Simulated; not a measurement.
# BN: zone-centre modes

All numbers below come from an electronic-structure code, DFT r2SCAN, scalar-relativistic, plane waves, PAW. The runs took a 500 eV cutoff, a Γ-centred 12×12×12 mesh and Gaussian smearing (0.05 eV). No spin polarisation.

Reference structure (relaxed at this level):

```
CELL_PARAMETERS angstrom
0.00000 1.80481 1.80481
1.80481 0.00000 1.80481
1.80481 1.80481 0.00000
ATOMIC_POSITIONS crystal
B 0.00000 0.00000 0.00000
N 0.75000 0.75000 0.75000
```

Harmonic modes by finite displacements of 0.02 Å, without the LO–TO term.

Problem. At this geometry, is the structure stable against these modes?

Solution. Yes: no mode is imaginary beyond 10 cm⁻¹, and only the three translations lie near zero.

Problem. List the wavenumbers in cm⁻¹.

Solution. 0, 0, 0, 1043, 1043, 1043.

Cost: 1 run of about 0.26 core-minutes, on Oxide Virtual Turin-like Processor (Zen 5) (shared hosts).